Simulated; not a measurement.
## AlGaN₂ (P3m1), zone-centre modes

Computed with an electronic-structure code, DFT LDA, scalar-relativistic, plane waves, PAW. The runs took a 420 eV cutoff, a Γ-centred 12×12×6 mesh and Gaussian smearing (0.05 eV). No spin polarisation.

The undisturbed cell (as given, not relaxed at this level, and it needn't be the usual structure):

```
Al Ga N
1.0
     3.14528    0.00000    0.00000
    -1.57264    2.72389    0.00000
     0.00000    0.00000    5.09689
Al Ga N
1 1 2
Direct
  0.00000 0.00000 0.99926
  0.66667 0.33333 0.49717
  0.66667 0.33333 0.11180
  0.00000 0.00000 0.62816
```

Harmonic modes by finite displacements of 0.02 Å, without the LO–TO term.

(1) At this geometry, is the structure stable against these modes?

(2) List the wavenumbers in cm⁻¹.

## Answers

(1) Yes: no mode is imaginary beyond 10 cm⁻¹, and only the three translations lie near zero.

(2) 0, 0, 0, 186, 186, 410, 552, 552, 587, 631, 631, 697.

Cost: 1 run of about 0.99 core-minutes, on Intel Xeon 6975P-C (Granite Rapids) (shared hosts).